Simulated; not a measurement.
InHg, DFT, PBEsol, PAW with the program's default frozen-core files, scalar-relativistic, run on 1 thread of Arm Neoverse V2 on a shared host.

The cell is COD entry 2106113, as deposited and not checked against the literature; nothing was relaxed. The listed cell was then made from it by scaling, straining or moving an atom.

Command: `dft run input.yaml --threads 1 --pin off --max-ram 3072MiB --backend cpu --events-out ev --progress --plain --runs-dir out`

```yaml
crystal:
  lattice:
    - [1.7800282773, 1.0276998051, 4.3746498569]
    - [-1.7800282773, 1.0276998051, 4.3746498569]
    - [0.0, -2.0553996102, 4.3746498569]
  atoms:
    - { symbol: In, position: [0.5, 0.5, 0.5] }
    - { symbol: Hg, position: [0.0, 0.0, 0.0] }
kpoints:
  mp_grid: { grid: [11, 11, 11] }
scf:
  occupations: { method: fermi_dirac, width: 0.05 }
hamiltonian:
  xc: pbesol
  pseudopotentials: { kind: paw }
output:
  forces: true
  stress: true
  eigenvalues: true
  efg: { contact_densities: true }
```

Question: How large is the problem that the program sets up?

Answer: 146 irreducible k-points, 915 plane waves at Γ, 21 bands.

Question: Estimate the wall time and the peak memory.

Answer: 9.4 s of wall time for 7 SCF iterations, with a peak of 0.48 GiB. Times on shared machines scatter by tens of per cent.

Question: And the same cell and mesh by crystal-made all-electron datasets, asked for forces, stress, eigenvalues, efg, on the same hardware?

Answer: 20 s, peak memory 0.61 GiB.
